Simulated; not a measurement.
NbAs:

```
Nb As
1.0
    -1.72585    1.72585    5.84000
     1.72585   -1.72585    5.84000
     1.72585    1.72585   -5.84000
Nb As
2 2
Direct
  0.50000 0.00000 0.50000
  0.75000 0.75000 0.00000
  0.91600 0.41600 0.50000
  0.16600 0.16600 0.00000
```

```yaml
Program: an electronic-structure code
Task: relaxation of cell and atoms
Functional: RPBE
Dispersion: D3(BJ)
Potentials_or_basis: built-in PAW
Cutoff: "420 eV (not typed: the program's choice for these potentials)"
k_mesh: 11 × 11 × 11
Occupations: fermi-dirac, width 0.05 eV
Spin: no spin polarisation
```

At the start: volume 17.39 Å³/atom.

Task: Where does the relaxation end?

Result: It ends after 7 steps and the volume is 14.59 Å³/atom (-16.1 %); space group I4_1md (No. 109, to 0.05 Å).

Step by step:
```tsv
step	energy change (eV)	largest force (eV/Å)	volume (Å³)
1	0.0000	0.3322	69.58
2	-1.1537	0.0648	60.77
3	-1.2674	0.2564	58.00
4	-1.2731	0.0508	58.41
5	-1.2734	0.0075	58.38
6	-1.2734	0.0014	58.37
7	-1.2712	0.0013	58.37
```

Final structure:
```yaml
crystal:
  lattice:
    - [-1.66303, 1.66303, 5.27635]
    - [1.66303, -1.66303, 5.27635]
    - [1.66303, 1.66303, -5.27635]
  atoms:
    - { symbol: Nb, position: [0.49563, 0.99563, 0.50000] }
    - { symbol: Nb, position: [0.74563, 0.74563, 0.00000] }
    - { symbol: As, position: [0.92037, 0.42037, 0.50000] }
    - { symbol: As, position: [0.17037, 0.17037, 0.00000] }
```

Caveat: the volume moved by over 15 %; the plane-wave basis is chosen anew once the cell has moved, so the energies of steps on either side of that aren't comparable; the volume moved by -16 % from the deposited cell, more than functionals usually miss; the PAW data sets come from PBE, with cores solved anew for the run's functional, which leaves a small shift of forces and pressure.

The RPBE+D3(BJ) cell relaxation behind this (4 atoms in its input) took 46 s of wall time on 2 threads of Intel Xeon Platinum 8488C (Sapphire Rapids), with a peak memory of 0.6 GiB. The command was `dft run input.yaml --threads 2 --pin off --max-ram 5632MiB --backend cpu --events-out ev --progress --plain --runs-dir out`. The host was shared, so the time is rough. The program was a development build.
